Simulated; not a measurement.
**YSi2Pd2 (I4/mmm)**

Level of theory: DFT PBE, scalar-relativistic, plane waves, PAW.

Cutoff 420 eV; k points 12×12×12 on the computed 5-atom cell (Γ-centred); Gaussian smearing, width 0.10 eV; no spin polarisation.

The structure is relaxed at this level of theory with its symmetry kept. Whether it is the stable form of this composition wasn't checked.

```cif
data_structure
_symmetry_space_group_name_H-M 'I4/mmm'
_symmetry_Int_Tables_number 139
_cell_length_a 4.1555
_cell_length_b 4.1555
_cell_length_c 9.9720
_cell_angle_alpha 90.000
_cell_angle_beta 90.000
_cell_angle_gamma 90.000
_cell_volume 172.20
loop_
_atom_site_label
_atom_site_type_symbol
_atom_site_symmetry_multiplicity
_atom_site_Wyckoff_symbol
_atom_site_fract_x
_atom_site_fract_y
_atom_site_fract_z
_atom_site_occupancy
Y1 Y 2 a 0.00000 0.00000 0.00000 1
Si1 Si 4 e 0.00000 0.00000 0.38312 1
Pd1 Pd 4 d 0.00000 0.50000 0.25000 1
```

```
Space group                                                       : I4/mmm (No. 139)
Volume per atom                                                   : 17.22 Å³
Formation energy from the elements' standard states (uncorrected) : -0.950 eV/atom
Kohn–Sham band gap                                                : none (metal)
Density of states at the Fermi level                              : 2.31 states/eV per cell
Löwdin character within 0.5 eV of the Fermi level                 : Pd 4d 31 %, Si 3p 31 %, Y 4d 28 %, unprojected 5 %
Bulk modulus                                                      : 130 GPa
Its pressure derivative                                           : 4.4
Bader charges (e)                                                 : Y (1 in the cell) 1.69, Si (2 in the cell) -0.05, Pd (2 in the cell) -0.79
```

Cost: 9 runs of about 14 core-minutes in all, on Arm Neoverse V2 (shared hosts).